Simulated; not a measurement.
All-electron card of Y2C

```yaml
crystal:
  lattice:
    - [1.81242, 1.04640, 5.98800]
    - [-1.81242, 1.04640, 5.98800]
    - [0.00000, -2.09280, 5.98800]
  atoms:
    - { symbol: Y, position: [0.25793, 0.25793, 0.25793] }
    - { symbol: Y, position: [0.74207, 0.74207, 0.74207] }
    - { symbol: C, position: [0.00000, 0.00000, 0.00000] }
```

Atoms are numbered in the order listed.

Conventional cell: a = 3.625 Å, b = 3.625 Å, c = 17.964 Å, α = 90.00°, β = 90.00°, γ = 120.00°. Y (atom 1) has 3 C at 2.49 Å as nearest neighbours. C (atom 3) is surrounded by 6 Y at 2.49 Å.

The cell is COD entry 1531888, as deposited and not checked against the literature; nothing was relaxed.

These are results of DFT, PBE, all-electron LAPW, scalar-relativistic, not measurements.

The runs use a Γ-centred 11×11×11 k mesh, Fermi–Dirac smearing of 0.05 eV, basis error target 1 meV/atom, no spin polarisation.

```
Density of states at the Fermi level (0.2 eV bin) : 3.06 states/eV per cell
Largest force                                     : 0.352 eV/Å on Y1
Pressure at this cell                             : -0.17 GPa
Stress xx, yy, zz (compression positive)          : -0.74, -0.74, 0.98 GPa
Volume per atom                                   : 22.71 Å³
```

Problem. Löwdin charges (with 0.13 e of the cell spilling out of the atomic basis, so their sizes and signs hang on that basis): what does the calculation give?

Solution. Y1 0.47, C3 -0.81 e.

Problem. Give the computed value. Band gap.

Solution. None at this level of theory (metallic, semimetallic, or a small gap that the functional closes).

The run behind this (3 atoms in its input) took 85 s (wall time) on one thread (processor not recorded). Launch command: `dft run input.yaml --threads 1 --pin off --max-ram 3072MiB --backend cpu --events-out ev --progress --plain --runs-dir out`. The program was a development build.
